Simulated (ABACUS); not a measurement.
**YGa2: equation of state with PBE**

YGa2:

```
Y Ga
1.0
     4.21700    0.00000    0.00000
    -2.10850    3.65203    0.00000
     0.00000    0.00000    4.11100
Y Ga
1 2
Direct
  0.00000 0.00000 0.00000
  0.66667 0.33333 0.50000
  0.33333 0.66667 0.50000
```

- Program: ABACUS 3.10.1
- Task: equation of state
- Functional: PBE
- Potentials or basis: PseudoDojo NC SR 0.4.1 PBE standard
- Cutoff: 1102 eV
- Density cutoff: 4408 eV
- Basis: plane waves
- k mesh: 7 × 7 × 7
- Occupations: fermi-dirac, width 0.05 eV
- Spin: no spin polarisation

The equilibrium volume is 21.16 Å³/atom and the bulk modulus at fixed shape and positions is 77 GPa. The pressure derivative of the bulk modulus is 4.5.

Energy against volume, from the lowest point:
| volume (Å³/atom) | energy (meV/atom) |
| --- | --- |
| 19.838 | 22.36 |
| 20.260 | 9.96 |
| 20.682 | 2.68 |
| 21.104 | 0.00 |
| 21.526 | 1.44 |
| 21.948 | 6.57 |
| 22.370 | 15.01 |

All runs of the series together: 94 s on 4 threads of Intel(R) Xeon(R) Platinum 8488C (Sapphire Rapids), on a shared host.

Caveat: the cell was scaled at fixed shape and fractional positions, which overstates the stiffness of a crystal with free parameters, most of all of layers and chains.
